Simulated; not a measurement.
Working through a test of the smearing width of BaSi, space group Cmcm

Computed with an electronic-structure code through its Python package.

Typed at the interpreter:
```pycon
>>> import dft as az
>>> import numpy as np
>>> from tabulate import tabulate
>>> vectors = np.array([
...     [2.514, -5.9645, 0.0],
...     [2.514, 5.9645, 0.0],
...     [0.0, 0.0, 4.131],
... ])
>>> crystal = (
...     az.Lattice.of(vectors)
...     .atom("Ba", [0.86, 0.14, 0.25])
...     .atom("Ba", [0.14, 0.86, 0.75])
...     .atom("Si", [0.562, 0.438, 0.25])
...     .atom("Si", [0.438, 0.562, 0.75])
... )
>>> crystal.resolved().tree()["lattice"]
((2.514, -5.9645, 0.0), (2.514, 5.9645, 0.0), (0.0, 0.0, 4.131))
>>> setup = (
...     crystal.calculation()
...     .functional(az.Functional.PBESOL)
...     .pseudopotentials("paw")
...     .kpoints(5, 5, 6, center="gamma")  # the mesh must be finer for metals
... )
>>> rows = []
>>> for value in [0.25, 0.15, 0.1, 0.05, 0.025]:
...     data = setup.occupations("fermi_dirac", width=value).run().report
...     rows.append((value, data["free_energy_ev"] / len(data["lattice"]["sites"]), data["n_iterations"], data["n_kpoints"]))
...
DeckWarning: basis.ecutwfc = 420 eV, auto-derived from the records' recommended cutoffs: set by Ba (normal level)
>>> print(tabulate(rows, headers=["width (eV)", "F/atom (eV)", "iterations", "k-points"], floatfmt=".4f", tablefmt="github"))
|   width (eV) |   F/atom (eV) |   iterations |   k-points |
|--------------|---------------|--------------|------------|
|       0.2500 |    -3242.5888 |            7 |         36 |
|       0.1500 |    -3242.5556 |            7 |         36 |
|       0.1000 |    -3242.5470 |            7 |         36 |
|       0.0500 |    -3242.5428 |            7 |         36 |
|       0.0250 |    -3242.5420 |            7 |         36 |
>>> # differences from the last row
>>> for row in rows[:-1]:
...     shift = 1000 * (row[1] - rows[-1][1])
...     print(f"{row[0]}: {shift:+.2f} meV/atom" + ("  (within 5 meV)" if abs(shift) < 5 else ""))
...
0.25: -46.78 meV/atom
0.15: -13.62 meV/atom
0.1: -5.00 meV/atom
0.05: -0.77 meV/atom  (within 5 meV)
```

Going from 0.025 to 0.25 eV changes F by -46.8 meV an atom. 

What to keep in mind:
- For a metal this k-point mesh is coarse: on a finer one energies can move by several to tens of meV an atom and pressures by half a GPa or more, differences at one mesh by less.
- A Fermi-Dirac width this large means warm electrons, whose thermal share enters the free energy.
- The narrowest width needs the finest mesh, so the last row is no converged reference.
- The structure is a deposited one; some such entries were measured under pressure or heat, so a shift against it needn't be the functional's error alone.
- Warnings are shown shortened and without file and line.
- Timing: 19 s on 1 thread of Arm Neoverse V2, with other jobs on the host, peak memory 0.46 GiB.
